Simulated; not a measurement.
**Property card for CsPbF3**

The calculation used DFT PBE, scalar-relativistic, plane waves, PAW.

Plane waves to 420 eV, a k mesh through Γ of 6×6×6 on the computed 5-atom cell and Gaussian smearing (0.02 eV); no spin polarisation.

The structure is relaxed at this level of theory with its symmetry kept. Whether it is the stable form of this composition wasn't checked.

```yaml
crystal:
  lattice:
    - [4.90539, 0.00000, 0.00000]
    - [0.00000, 4.90539, 0.00000]
    - [0.00000, 0.00000, 4.90539]
  atoms:
    - { symbol: Cs, position: [0.50000, 0.50000, 0.50000] }
    - { symbol: Pb, position: [0.00000, 0.00000, 0.00000] }
    - { symbol: F, position: [0.50000, 0.00000, 0.00000] }
    - { symbol: F, position: [0.00000, 0.50000, 0.00000] }
    - { symbol: F, position: [0.00000, 0.00000, 0.50000] }
```

```
Space group                                                                                                                                 : Pm-3m (No. 221)
Volume per atom                                                                                                                             : 23.61 Å³
Formation energy from the elements' standard states (uncorrected)                                                                           : -2.509 eV/atom
Kohn–Sham band gap                                                                                                                          : 2.96 eV, direct at R
Löwdin character of the top 1 eV of the valence band                                                                                        : F 2p 61 %, Pb 6s 33 %
Löwdin character of the lowest 1 eV of the conduction band                                                                                  : Pb 6p 73 %, F 2p 7 %, Cs 6s 7 %, unprojected 5 %
Electron masses at the edge by Cartesian direction of the standard setting (m_e; degenerate bands sorted by energy; no spin-orbit coupling) : x: 0.85, 0.85, 0.23; y: 0.85, 0.85, 0.23; z: 0.85, 0.85, 0.23
Hole masses at the edge by Cartesian direction of the standard setting (m_e; degenerate bands sorted by energy; no spin-orbit coupling)     : x: 0.37; y: 0.37; z: 0.37
Bulk modulus                                                                                                                                : 39 GPa
Its pressure derivative                                                                                                                     : 4.8
Electronic dielectric constant xx, yy, zz of the standard setting (independent particles)                                                   : 3.2, 3.2, 3.2
Bader charges (e)                                                                                                                           : Cs (1 in the cell) 0.91, Pb (1 in the cell) 1.53, F (3 in the cell) -0.81
```

Spin-orbit coupling is left out, which matters for the bands of heavy elements.

Symmetry holds off the tilts and polar distortions that many cubic perovskites undergo.

Cost: 14 of the runs behind this needed 3.2 to 64 s of wall time each (median 4.1 s), on one thread of Arm Neoverse V1 (where recorded). For example: PBE single point (8 runs), 3.2 to 42 s each; PBE cell relaxation, 10 s. Launch command of the longest: `dft run input.yaml --threads 1 --pin off --max-ram 2560MiB --backend cpu --events-out ev --progress --plain --runs-dir out`. The times give a sense of scale, and aren't a controlled comparison. Some hosts were shared with other jobs. The program was a development build.
